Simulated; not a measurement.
# TiH8N2F6: Field gradients at the nuclei

The cell is a computed structure from the Materials Project (it need not be an observed phase).

```
Ti H N F
1.0
     5.82372    0.00000    0.00000
    -2.91186    5.04349    0.00000
     0.00000    0.00000    4.88648
Ti H N F
1 8 2 6
Cartesian
  0.0000 0.0000 0.0000
  -0.8390 2.8780 1.1523
  0.0000 4.3311 1.1523
  0.8390 2.8780 1.1523
  2.9119 1.6812 2.3594
  0.0000 3.3623 2.5271
  2.0729 2.1655 3.7342
  2.9119 0.7124 3.7342
  3.7508 2.1655 3.7342
  0.0000 3.3623 1.4943
  2.9119 1.6812 3.3922
  4.4560 0.7897 1.0580
  2.9119 3.4642 1.0580
  1.3677 0.7897 1.0580
  1.5441 4.2538 3.8285
  0.0000 1.5793 3.8285
  -1.5441 4.2538 3.8285
```

Atom numbers follow the list; atoms alike are taken as one site, whose name carries the number of the first.

Level of theory: DFT, PBE, plane waves and PAW, scalar-relativistic, 420 eV cutoff, Γ-centred 5×5×5 k-points, Fermi–Dirac smearing 0.02 eV.

Conventions: |V_zz| ≥ |V_yy| ≥ |V_xx|, η = (V_xx − V_yy)/V_zz, C_Q = eQV_zz/h.

⁴⁹Ti: I = 7/2, Q = 247.0 mb; ²H: I = 1, Q = 2.858 mb; ¹⁴N: I = 1, Q = 20.44 mb. Nuclear quadrupole moments: year-2017 set (Pyykkö).

| site | atoms (order as listed) | first shell | V_xx, V_yy, V_zz (10²¹ V/m²) | η | C_Q (MHz) |
| --- | --- | --- | --- | --- | --- |
| Ti | 1 | 6 F at 1.90 Å | -0.67, -0.67, 1.35 | 0.00 | 8.05 |
| H2 | 2, 3, 4, 7, 8, 9 | 1 N at 1.03 Å; also 2 F at 2.16 Å | -1.52, -1.60, 3.12 | 0.02 | 0.215 |
| H5 | 5, 6 | 1 N at 1.03 Å; also 3 F at 2.21 Å | -1.50, -1.50, 3.00 | 0.00 | 0.207 |
| N | 10, 11 | 4 H at 1.03 Å | 0.00, 0.00, 0.00 | – | ≈0 |
| F | 12, 13, 14, 15, 16, 17 | 1 Ti at 1.90 Å; also 5 H at 2.16–2.70 Å | -1.60, -3.24, 4.85 | 0.34 | – |

An axis of threefold or higher order runs through Ti and H5, so V_zz lies along it and η is zero. At H2 V_zz points along its bond to N (within 1°). At F V_zz points along its bond to Ti (within 2°).

F has no stable isotope with a ground-state quadrupole moment in the table, so no C_Q is given.

The lattice is static: at room temperature ammonium may turn and average the couplings of its hydrogen.

Run time: the run behind this (17 atoms in its input) took 8.9 s of wall time on one thread of AMD EPYC 7R13 (Zen 3). Command: `dft run input.yaml --threads 1 --pin off --max-ram 2560MiB --backend cpu --events-out ev --progress --plain --runs-dir out`. The host was shared with other jobs. The program was a development build.
